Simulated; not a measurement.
Here is a calculation.

The input input.yaml:

```yaml
crystal:
  lattice:
    - [0.0, 2.7342916492, 2.7342916492]
    - [2.7342916492, 0.0, 2.7342916492]
    - [2.7342916492, 2.7342916492, 0.0]
  atoms:
    - { symbol: Se, position: [0.5, 0.5, 0.5] }
    - { symbol: Mn, position: [0.0, 0.0, 0.0], spin: 4.0 }
hamiltonian:
  xc: pbesol
  pseudopotentials: { kind: paw }
  hubbard: { sites: [{ species: Mn, l: d, u_eff: 8.0 }] }
magnetization:
  spin_polarized: true
kpoints:
  mp_grid: { grid: [8, 8, 8] }
  band_path:
    path:
      - [[0.0, 0.0, 0.0], [0.5, 0.0, 0.5], [0.5, 0.25, 0.75], [0.375, 0.375, 0.75], [0.0, 0.0, 0.0], [0.5, 0.5, 0.5], [0.625, 0.25, 0.625], [0.5, 0.25, 0.75], [0.5, 0.5, 0.5], [0.375, 0.375, 0.75]]
      - [[0.625, 0.25, 0.625], [0.5, 0.0, 0.5]]
    npoints: 14
scf:
  occupations: { method: fermi_dirac, width: 0.05 }
  n_extra_bands: 6
output:
  forces: true
  stress: true
  eigenvalues: true
  fatbands: false
```

Potentials or basis: built-in PAW.

Command:

```sh
$ dft run input.yaml --threads 2 --pin off --max-ram 5632MiB --backend cpu --events-out ev --progress --plain --runs-dir out
```

(1) Predict the band gap on the k mesh.

(2) Predict the band gap along the path.

Results:

(1) 0.23 eV, indirect (least direct gap 1.86 eV).

(2) 0.22 eV, indirect (least direct gap 1.86 eV).

Caveat: the magnetic or orbital state may not be the lowest; a cell with one magnetic atom can't hold antiferromagnetic order, which such compounds often take.

Run time: the PBEsol+U band structure behind this (2 atoms in its input) took 6.8 s (wall time) on 2 threads of Arm Neoverse V1, with a peak memory of 0.42 GiB. The host was shared, so the time is rough. The program was a development build.
